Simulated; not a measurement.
Input of a run:

Contents of input:

```
crystal:
  lattice:
    - [0.0, 2.8084536552, 2.8084536552]
    - [2.8084536552, 0.0, 2.8084536552]
    - [2.8084536552, 2.8084536552, 0.0]
  atoms:
    - { symbol: Se, position: [0.5, 0.5, 0.5] }
    - { symbol: Ge, position: [0.0, 0.0, 0.0] }
hamiltonian:
  xc: r2scan0
  pseudopotentials: { kind: paw }
kpoints:
  mp_grid: { grid: [4, 4, 4] }
scf:
  occupations: { method: fermi_dirac, width: 0.05 }
output:
  forces: true
  stress: true
  eigenvalues: true
```

Task: What does it give for the band gap on the k mesh?

Result: 0.85 eV, direct.

Task: Predict the pressure.

Result: -0.1 GPa.

Caveat: the k mesh is coarse (spacing up to 0.48 Å⁻¹), so the values aren't converged, least of all with exact exchange; the PAW data sets come from PBE, with cores solved anew for the run's functional, which leaves a small shift of forces and pressure; the thresholds are loose for stress. A k mesh can miss the band edges.

Cost: the r2SCAN0 single point behind this (2 atoms in its input) took 12 s (wall time) on one NVIDIA H100 GPU, with 2 threads of AMD EPYC 7R13 (Zen 3). The host was shared, so the time is rough. The program was a development build.
